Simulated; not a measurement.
# Li (Im-3m): electronic heat capacity and spin susceptibility from the density of states

Method: DFT PBE, scalar-relativistic, plane waves, PAW.

Settings: cutoff 420 eV, Γ-centred mesh 16×16×16 on the computed 1-atom cell, Gaussian smearing of 0.10 eV; no spin polarisation.

Relaxed cell: Im-3m, a = 3.432 Å, b = 3.432 Å, c = 3.432 Å, α = 90.00°, β = 90.00°, γ = 90.00°, 1 atom in the primitive cell.

The density of states at the Fermi level is 0.474 states/eV in the cell of 1 atom (1 formula unit; both spins, tetrahedra on a 24×24×24 mesh).

Q: What Sommerfeld coefficient and Pauli susceptibility does this give?

A: Per formula unit N(E_F) = 0.474 states/eV. γ = (π²/3) k_B² N(E_F) N_A = 2.357 mJ/(mol K²) per state/eV, so γ = 1.1 mJ/(mol K²), a mole of formula units. χ_P = μ_B² N(E_F) N_A = 3.23×10⁻⁵ emu/mol per state/eV gives 1.5×10⁻⁵ emu/mol. This is the bare band result: a measured γ of the same phase is as a rule larger by a factor 1 + λ from phonons and spin fluctuations, the spin part of χ is larger by the Stoner factor, and a measured χ also holds orbital and core terms. N(E_F) at one energy is sensitive to the mesh where the density of states has sharp peaks.